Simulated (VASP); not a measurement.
# KNbO3 (Pm-3m) in VASP: reference runs

How does KNbO3 come out in PBE? The cell is run as given and disturbed.

All numbers are computed with VASP 6.6.1; they aren't measurements. Logs are shortened: lines on timing, memory, paths and dates and some standing lists are left out, and cuts for length are marked.

**1. The structure**

The structure is cubic, space group Pm-3m (No. 221). Conventional cell: a = 4.029 Å, b = 4.029 Å, c = 4.029 Å, α = 90.00°, β = 90.00°, γ = 90.00°. Nb (site symmetry m-3m) is surrounded by 6 O at 2.01 Å. Around K (site symmetry m-3m) lie 12 O at 2.85 Å. O (site symmetry 4/mmm) has 2 Nb at 2.01 Å as nearest neighbours.

Measurements of this composition are mostly on another form, of space group No. 38.

**2. Single point, PBE**

INCAR

```
PREC = Accurate
ENCUT = 520
EDIFF = 1E-7
ISMEAR = -1
SIGMA = 0.05
LREAL = F
LASPH = T
NELM = 80
ALGO = Normal
ISIF = 2
LWAVE = F
LCHARG = F
GGA = PE
NBANDS = 28
```

KPOINTS

```
regular mesh
0
Gamma
  7 7 7
```

POSCAR

```
KNbO3
1.0
    4.0291827800      0.0000000000      0.0000000000
    0.0000000000      4.0291827800      0.0000000000
    0.0000000000      0.0000000000      4.0291827800
Nb K O
1 1 3
Direct
    0.5000000000      0.5000000000      0.5000000000
    0.0000000000      0.0000000000      0.0000000000
    0.5000000000      0.5000000000      0.0000000000
    0.5000000000      0.0000000000      0.5000000000
    0.0000000000      0.5000000000      0.5000000000
```

Potentials or basis: VASP PAW PBE potentials, release 64 (Nb_sv, K_sv, O).

The run is started by

```bash
cat potpaw_PBE.64/Nb_sv/POTCAR potpaw_PBE.64/K_sv/POTCAR potpaw_PBE.64/O/POTCAR > POTCAR
mpirun -np 1 vasp_std > vasp.out
```

OUTCAR:

```text
PREC = Accurate
   ENCUT = 520
   EDIFF = 1E-7
   ISMEAR = -1
   LREAL = F
   LASPH = T
   NELM = 80
   ISIF = 2
   GGA = PE

 ion  position               nearest neighbor table
   1  0.500  0.500  0.500-   3 2.01   4 2.01   5 2.01   3 2.01   4 2.01   5 2.01
   2  0.000  0.000  0.000-   3 2.85   4 2.85   5 2.85   4 2.85   5 2.85   3 2.85   5 2.85   5 2.85
                             3 2.85   4 2.85   4 2.85   3 2.85
   3  0.500  0.500  0.000-   1 2.01   1 2.01   2 2.85   2 2.85   2 2.85   2 2.85
   4  0.500  0.000  0.500-   1 2.01   1 2.01   2 2.85   2 2.85   2 2.85   2 2.85
   5  0.000  0.500  0.500-   1 2.01   1 2.01   2 2.85   2 2.85   2 2.85   2 2.85

  LATTYP: Found a simple cubic cell.
 ALAT       =     4.0291827800

  Lattice vectors:

 A1 = (   4.0291827800,   0.0000000000,   0.0000000000)
 A2 = (   0.0000000000,   4.0291827800,   0.0000000000)
 A3 = (   0.0000000000,   0.0000000000,   4.0291827800)

Analysis of symmetry for initial positions (statically):
=====================================================================
 Subroutine PRICEL returns:
 Original cell was already a primitive cell.

 Routine SETGRP: Setting up the symmetry group for a
 simple cubic supercell.

 Subroutine GETGRP returns: Found 48 space group operations
 (whereof 48 operations were pure point group operations)
 out of a pool of 48 trial point group operations.

The static configuration has the point symmetry O_h .

Analysis of symmetry for dynamics (positions and initial velocities):
=====================================================================
 Subroutine PRICEL returns:
 Original cell was already a primitive cell.

 Routine SETGRP: Setting up the symmetry group for a
 simple cubic supercell.

 Subroutine GETGRP returns: Found 48 space group operations
 (whereof 48 operations were pure point group operations)
 out of a pool of 48 trial point group operations.

The dynamic configuration has the point symmetry O_h .

 Subroutine INISYM returns: Found 48 space group operations
 (whereof 48 operations are pure point group operations),
 and found     1 'primitive' translations

----------------------------------------------------------------------------------------

                                     Primitive cell

  volume of cell :      65.4110

  direct lattice vectors                    reciprocal lattice vectors
     4.029182780  0.000000000  0.000000000     0.248189287  0.000000000  0.000000000
     0.000000000  4.029182780  0.000000000     0.000000000  0.248189287  0.000000000
     0.000000000  0.000000000  4.029182780     0.000000000  0.000000000  0.248189287

  length of vectors
     4.029182780  4.029182780  4.029182780     0.248189287  0.248189287  0.248189287

  position of ions in fractional coordinates (direct lattice)
     0.500000000  0.500000000  0.500000000
     0.000000000  0.000000000  0.000000000
     0.500000000  0.500000000  0.000000000
     0.500000000  0.000000000  0.500000000
     0.000000000  0.500000000  0.500000000

  ion indices of the primitive-cell ions
   primitive index   ion index
                 1           1
                 2           2
                 3           3
                 4           4
                 5           5

----------------------------------------------------------------------------------------

 KPOINTS: regular mesh

Automatic generation of k-mesh.
 Grid dimensions read from file:
 generate k-points for:    7    7    7

 Generating k-lattice:

  Cartesian coordinates                     Fractional coordinates (reciprocal lattice)
     0.035455612  0.000000000  0.000000000     0.142857143  0.000000000  0.000000000
     0.000000000  0.035455612  0.000000000     0.000000000  0.142857143  0.000000000
     0.000000000  0.000000000  0.035455612     0.000000000  0.000000000  0.142857143

  Length of vectors
     0.035455612  0.035455612  0.035455612

  Shift w.r.t. Gamma in fractional coordinates (k-lattice)
     0.000000000  0.000000000  0.000000000

 Subroutine IBZKPT returns following result:
 ===========================================

 Found     20 irreducible k-points:

 Following reciprocal coordinates:
            Coordinates               Weight
  0.000000  0.000000  0.000000      1.000000
  0.142857  0.000000  0.000000      6.000000
  0.285714  0.000000  0.000000      6.000000
  0.428571  0.000000  0.000000      6.000000
  0.142857  0.142857  0.000000     12.000000
  0.285714  0.142857  0.000000     24.000000
[... 12 lines left out ...]
  0.428571  0.428571  0.285714     24.000000
  0.428571  0.428571  0.428571      8.000000
   k-points           NKPTS =     20   k-points in BZ     NKDIM =     20   number of bands    NBANDS=     28
   number of dos      NEDOS =    301   number of ions     NIONS =      5
   total plane-waves  NPLWV =  27000
   dimension x,y,z NGX =    30 NGY =   30 NGZ =   30
   dimension x,y,z NGXF=    60 NGYF=   60 NGZF=   60
   ions per type =               1   1   3
   NGX,Y,Z   is equivalent  to a cutoff of  12.38, 12.38, 12.38 a.u.
   NGXF,Y,Z  is equivalent  to a cutoff of  24.76, 24.76, 24.76 a.u.
 SYSTEM =  unknown system
   PREC   = accura    normal or accurate (medium, high low for compatibility)
   ISTART =      0    job   : 0-new  1-cont  2-samecut
   ICHARG =      2    charge: 1-file 2-atom 10-const
   ISPIN  =      1    spin polarized calculation?
   LNONCOLLINEAR =      F non collinear calculations
   LSORBIT =      F    spin-orbit coupling
   LASPH  =      T    aspherical Exc in radial PAW
   ENCUT  =  520.0 eV  38.22 Ry    6.18 a.u.   7.49  7.49  7.49*2*pi/ulx,y,z
   NELM   =     80;   NELMIN=  2; NELMDL= -5     # of ELM steps
   EDIFF  = 0.1E-06   stopping-criterion for ELM
   LREAL  =      F    real-space projection
   EDIFFG = 0.1E-05   stopping-criterion for IOM
   NSW    =      0    number of steps for IOM
   IBRION =     -1    ionic relax: 0-MD 1-quasi-New 2-CG
   NFREE  =      0    steps in history (QN), initial steepest desc. (CG)
   ISIF   =      2    stress and relaxation
   ISYM   =      2    0-nonsym 1-usesym 2-fastsym
   POTIM  = 0.5000    time-step for ionic-motion
   TEBEG  =    0.0;   TEEND  =   0.0 temperature during run
   PSTRESS=    0.0 pullay stress
   NELECT =      40.0000    total number of electrons
   NUPDOWN=      -1.0000    fix difference up-down
   EMIN   =  10.00;   EMAX   =-10.00  energy-range for DOS
   EFERMI =   0.00;   METHOD = LEGACY
   ISMEAR =    -1;   SIGMA  =   0.05  broadening in eV -4-tet -1-fermi 0-gaus
   EFERMI_NEDOS =   21; number of points for ismear=-14 and -15
   IALGO  =     38    algorithm
   IMIX   =      4    mixing-type and parameters
     AMIX     =   0.40;   BMIX     =  1.00
     AMIX_MAG =   1.60;   BMIX_MAG =  1.00
  volume/ion in A,a.u.               =      13.08        88.28
  Fermi-wavevector in a.u.,A,eV,Ry     =   1.389562  2.625891 26.271244  1.930882
  Thomas-Fermi vector in A             =   2.513581
   LORBIT       =      0    0 simple, 1 ext, 2 COOP (PROOUT), +10 PAW based schemes
   GGA     = PE    functional components
   LHFCALC =     F    Hartree Fock is set to
   AEXX    =    0.0000 exact exchange contribution
   IVDW    =     0    specifies the selected vdW correction
   LEPSILON=     F    determine dielectric tensor
   LRPA    =     F    only Hartree local field effects (RPA)
 non-spin polarized calculation
  energy-cutoff  :      520.00
  volume of cell :       65.41
 maximum number of plane-waves:      1791
 NGX is ok and might be reduce to    30
   NGX = 15   NGY = 15   NGZ = 15

 number of electron      39.9999979 magnetization

 Free energy of the ion-electron system (eV)
  ---------------------------------------------------
  ext. energy  EPLUGINS =         0.00000000
  ---------------------------------------------------
  free energy    TOTEN  =       -38.83078850 eV

  energy without entropy =      -38.83078846  energy(sigma->0) =      -38.83078848

 E-fermi :   3.9051     XC(G=0): -10.6854

 val. band max:        3.0852894914   @ k =   0.4286   0.4286   0.4286
 cond. band min:       4.6497720434   @ k =   0.0000   0.0000   0.0000
 fundamental gap:      1.5644825520
 Fermi energy:         3.9050743417

 k-point     1 :       0.0000    0.0000    0.0000
  band No.  band energies     occupation
      1     -51.8898      2.00000
      2     -27.9228      2.00000
      3     -27.9228      2.00000
      4     -27.9228      2.00000
      5     -24.2091      2.00000
      6     -13.9840      2.00000
[... 20 lines left out ...]
     27      11.2118      0.00000
     28      11.2118      0.00000

 k-point     2 :       0.1429    0.0000    0.0000
  band No.  band energies     occupation
      1     -51.8894      2.00000
      2     -27.9468      2.00000
      3     -27.9220      2.00000
      4     -27.9220      2.00000
      5     -24.2045      2.00000
      6     -13.9417      2.00000
[... 20 lines left out ...]
     27      11.4591      0.00000
     28      11.4739      0.00000

 k-point     3 :       0.2857    0.0000    0.0000
  band No.  band energies     occupation
      1     -51.8885      2.00000
      2     -27.9999      2.00000
      3     -27.9202      2.00000
      4     -27.9202      2.00000
      5     -24.1941      2.00000
      6     -13.9251      2.00000
[... 20 lines left out ...]
     27      12.0373      0.00000
     28      12.2438      0.00000

 k-point     4 :       0.4286    0.0000    0.0000
  band No.  band energies     occupation
      1     -51.8878      2.00000
      2     -28.0418      2.00000
      3     -27.9188      2.00000
      4     -27.9188      2.00000
      5     -24.1859      2.00000
      6     -13.9413      2.00000
[... 454 lines left out ...]
     27      13.0391      0.00000
     28      13.2480      0.00000

 k-point    19 :       0.4286    0.4286    0.2857
  band No.  band energies     occupation
      1     -51.8845      2.00000
      2     -28.0326      2.00000
      3     -28.0325      2.00000
      4     -27.9900      2.00000
      5     -24.1677      2.00000
      6     -13.0823      2.00000
[... 20 lines left out ...]
     27      12.7985      0.00000
     28      13.5471      0.00000

 k-point    20 :       0.4286    0.4286    0.4286
  band No.  band energies     occupation
      1     -51.8838      2.00000
      2     -28.0310      2.00000
      3     -28.0308      2.00000
      4     -28.0308      2.00000
      5     -24.1633      2.00000
      6     -12.7219      2.00000
[... 20 lines left out ...]
     27      13.5355      0.00000
     28      13.5390      0.00000

------------------------ aborting loop because EDIFF is reached ----------------------------------------

  FORCE on cell =-STRESS in cart. coord.  units (eV):
  Direction    XX          YY          ZZ          XY          YZ          ZX
  --------------------------------------------------------------------------------------
  -------------------------------------------------------------------------------------
  Total       -0.1923161     -0.1923161     -0.1923161      0.0000000     -0.0000000     -0.0000000
  in kB       -4.7105895     -4.7105895     -4.7105895      0.0000000     -0.0000000     -0.0000000
  external PRESSURE =      -4.7105895 kB  Pullay stress =       0.0000000 kB

 VOLUME and BASIS-vectors are now :
 -----------------------------------------------------------------------------
  energy-cutoff  :      520.00
  volume of cell :       65.41
      direct lattice vectors                 reciprocal lattice vectors
     4.029182780  0.000000000  0.000000000     0.248189287  0.000000000  0.000000000
     0.000000000  4.029182780  0.000000000     0.000000000  0.248189287  0.000000000
     0.000000000  0.000000000  4.029182780     0.000000000  0.000000000  0.248189287

 POSITION                                       TOTAL-FORCE (eV/Angst)
 -----------------------------------------------------------------------------------
      2.01459      2.01459      2.01459         0.000000      0.000000      0.000000
      0.00000      0.00000      0.00000         0.000000      0.000000      0.000000
      2.01459      2.01459      0.00000         0.000000      0.000000      0.000000
      2.01459      0.00000      2.01459         0.000000      0.000000      0.000000
      0.00000      2.01459      2.01459         0.000000      0.000000      0.000000
 -----------------------------------------------------------------------------------
    total drift:                                0.000000      0.000000     -0.000000

  FREE ENERGIE OF THE ION-ELECTRON SYSTEM (eV)
  ---------------------------------------------------
  free  energy   TOTEN  =       -38.8307884968 eV

  energy  without entropy=      -38.8307884646  energy(sigma->0) =      -38.83078848
```

Wall time 18 s (1 thread of Intel Xeon 6975P-C (Granite Rapids), shared host); peak memory 0.18 GiB.

Results:

- Free energy: -38.8308 eV
- Pressure: -0.5 GPa
- Band gap on the k mesh: 1.56 eV, indirect (least direct gap 2.17 eV)

Levels at points of the mesh, in eV from the valence-band top:
```csv
k point,band 18,band 19,band 20,band 21,band 22,band 23
"(0.00, 0.00, 0.00)",-0.60,-0.60,-0.60,1.56,1.56,1.56
```

Caveat: an odd mesh through Γ misses points on the zone boundary, where band edges often lie.

**3. Single point, PBE (atoms moved at random, drawn with an rms of 0.05 Å)**

INCAR

```
  PREC = Accurate
  ENCUT = 520
  EDIFF = 1E-7
  ISMEAR = -1
  SIGMA = 0.05
  LREAL = False
  LASPH = True
  NELM = 80
  ALGO = Normal
  ISIF = 2
  LWAVE = False
  LCHARG = False
  GGA = PE
  NBANDS = 28
```

KPOINTS is that of step 2.

POSCAR

```
KNbO3
1.0
    4.0291827800      0.0000000000      0.0000000000
    0.0000000000      4.0291827800      0.0000000000
    0.0000000000      0.0000000000      4.0291827800
Nb K O
1 1 3
Direct
    0.4984170000      0.4917080000      0.5124710000
    0.0054820000      0.0073230000     -0.0054230000
    0.5046100000      0.4992340000      0.0011210000
    0.4853670000      0.0000350000      0.5069500000
   -0.0001080000      0.5018630000      0.5032990000
```

Potentials or basis: VASP PAW PBE potentials, release 64 (Nb_sv, K_sv, O).

The run is started by

```bash
cat potpaw_PBE.64/Nb_sv/POTCAR potpaw_PBE.64/K_sv/POTCAR potpaw_PBE.64/O/POTCAR > POTCAR
mpirun -np 1 vasp_std > vasp.out
```

Wall time 2.3 min (1 thread of Intel Xeon 6975P-C (Granite Rapids), shared host); peak memory 0.39 GiB.

Results (log left out):

* Free energy: -38.8178 eV
* Pressure: -0.2 GPa
* Largest force: 0.377 eV/Å
* Band gap on the k mesh: 1.61 eV, indirect (least direct gap 2.23 eV)

Forces in eV/Å, atoms in the order of the input:
```
Nb   0.033 -0.067  0.102
K   -0.117 -0.177  0.211
O   -0.033  0.032 -0.095
O    0.271  0.222 -0.139
O   -0.153 -0.010 -0.080
```

Stress tensor (GPa, compression positive):
```
-0.39 -0.04 -0.11
-0.04 -0.22 -0.08
-0.11 -0.08  0.08
```

Levels at points of the mesh, in eV from the valence-band top:
```
           k point  band 17  band 18  band 19  band 20  band 21  band 22  band 23  band 24
(0.00, 0.00, 0.00)    -0.97    -0.67    -0.65    -0.62     1.61     1.66     1.68     5.25
```

Caveat: an odd mesh through Γ misses points on the zone boundary, where band edges often lie.
